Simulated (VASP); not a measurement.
The system is LaThN2.

```
La N Th
1.0
     1.85269    1.06965    6.04856
    -1.85269    1.06965    6.04856
     0.00000   -2.13931    6.04856
La N Th
1 2 1
Cartesian
  0.0000 0.0000 0.0000
  0.0000 0.0000 13.7600
  0.0000 0.0000 4.3857
  0.0000 0.0000 9.0728
```

The cell comes from a database or a generator and needn't be the stable form of this composition.

| Quantity | Value |
| --- | --- |
| Program | VASP 6.6.1 |
| Task | relaxation of shape and atoms at fixed volume |
| Functional | PBE |
| Potentials or basis | VASP PAW PBE potentials, release 64 (La, N, Th) |
| Cutoff | 600 eV |
| k mesh | 8 × 8 × 8 |
| Occupations | gaussian, width 0.05 eV |
| Spin | no spin polarisation |

At the start: pressure 0.1 GPa; volume 17.98 Å³/atom.

Q: How do energy, volume and symmetry change on relaxing?

A: Over 5 steps the energy falls by 4.0 meV/atom; space group R-3m (No. 166, to 0.05 Å).

Step by step:
```tsv
step	energy change (eV)	largest force (eV/Å)	pressure (GPa)	volume (Å³)
1	0.0000	0.0081	0.09	71.92
2	-0.0142	0.0339	-0.12	71.92
3	-0.0157	0.0348	-0.10	71.92
4	-0.0158	0.0196	-0.12	71.92
5	-0.0159	0.0072	-0.13	71.92
```

Final structure:
```
La N Th
1.0
     1.84873    1.06737    6.07451
    -1.84873    1.06737    6.07451
     0.00000   -2.13473    6.07451
La N Th
1 2 1
Direct
  0.00000 0.00000 0.00000
  0.75815 0.75815 0.75815
  0.24185 0.24185 0.24185
  0.50000 0.50000 0.50000
```

The PBE cell relaxation behind this (4 atoms in its input) needed 36 min of wall time on one MPI rank of Intel Xeon 6975P-C (Granite Rapids). Launch command: `mpirun -np 1 vasp_std > vasp.out`. The host was shared with other jobs, which can slow a run.
